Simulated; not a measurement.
NiS:

```
CELL_PARAMETERS angstrom
3.42500 0.00000 0.00000
-1.71250 2.96614 0.00000
0.00000 0.00000 5.34000
ATOMIC_POSITIONS crystal
Ni 0.00000 0.00000 0.50000
Ni 0.00000 0.00000 0.00000
S 0.66667 0.33333 0.75000
S 0.33333 0.66667 0.25000
```

Base run:

```yaml
Program: an electronic-structure code
Functional: PBEsol
Potentials_or_basis: all-electron LAPW, non-relativistic
Cutoff: 245 eV
Density_cutoff: 979 eV
Basis_error_allowed: 0.002 eV/atom
k_mesh: 9 × 9 × 5
Occupations: fermi-dirac, width 0.05 eV
Spin: collinear spin, ferromagnetic start
Starting_moments: "[1.0, 1.0, 0.0, 0.0] μB"
```

Its results: pressure -6.8 GPa; net moment 0.00 μB per cell.

**Question.** The run is repeated on the same cell with these changes: potentials or basis from all-electron LAPW, non-relativistic to all-electron PAW datasets made for the crystal. What comes out?

**Answer.** Pressure -8.4 GPa; net moment 0.00 μB per cell.

Not every run made on this cell is shown here.

Time and hardware: of two timed runs behind this (PBEsol band structure; inputs of 4 atoms), the shorter took 95 s of wall time and the longer 98 s, on 4 threads of Intel Xeon at 2.5 GHz (Skylake/Cascade Lake). The hosts were shared, so the times are rough. The program was a development build.
